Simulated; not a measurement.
The system is EuZn2P2.

```
Eu Zn P
1.0
     4.06419    0.00000    0.00000
    -2.03209    3.51969    0.00000
     0.00000    0.00000    6.91073
Eu Zn P
1 2 2
Direct
  0.00000 0.00000 0.00000
  0.33333 0.66667 0.63406
  0.66667 0.33333 0.36594
  0.33333 0.66667 0.27023
  0.66667 0.33333 0.72977
```

The cell is a database's computed one.

Program: an electronic-structure code. Alike in all runs: potentials or basis built-in PAW; spin collinear, ferromagnetic start; cell as given; k mesh 8 × 8 × 4; cutoff (eV) 420.

Order these runs on this cell by their pressure, lowest first.
A. level BLYP; smearing fermi-dirac 0.05 eV; points for each segment of the path 14
B. level PBEsol; smearing fermi-dirac 0.05 eV; points for each segment of the path 14
C. level PBE; smearing gaussian 0.015 eV
D. level revPBE; smearing fermi-dirac 0.05 eV; points for each segment of the path 14

B (-3.2 GPa), C (0.5 GPa), D (2.3 GPa), A (5.2 GPa).

Caveats: a cell with one magnetic atom can't hold antiferromagnetic order, which such compounds often take; the PAW data sets come from PBE, with cores solved anew for the run's functional, which leaves a small shift of forces and pressure (some runs).

Wall-clock times with 5 atoms in the input: PBE single point, 26 s; PBEsol band structure, 59 s; revPBE band structure, 61 s; BLYP band structure, 62 s. They ran on 2 threads of Intel Xeon at 2.5 GHz (Skylake/Cascade Lake). This isn't a like-for-like benchmark. The hosts were shared, so the times are rough. The program was a development build.
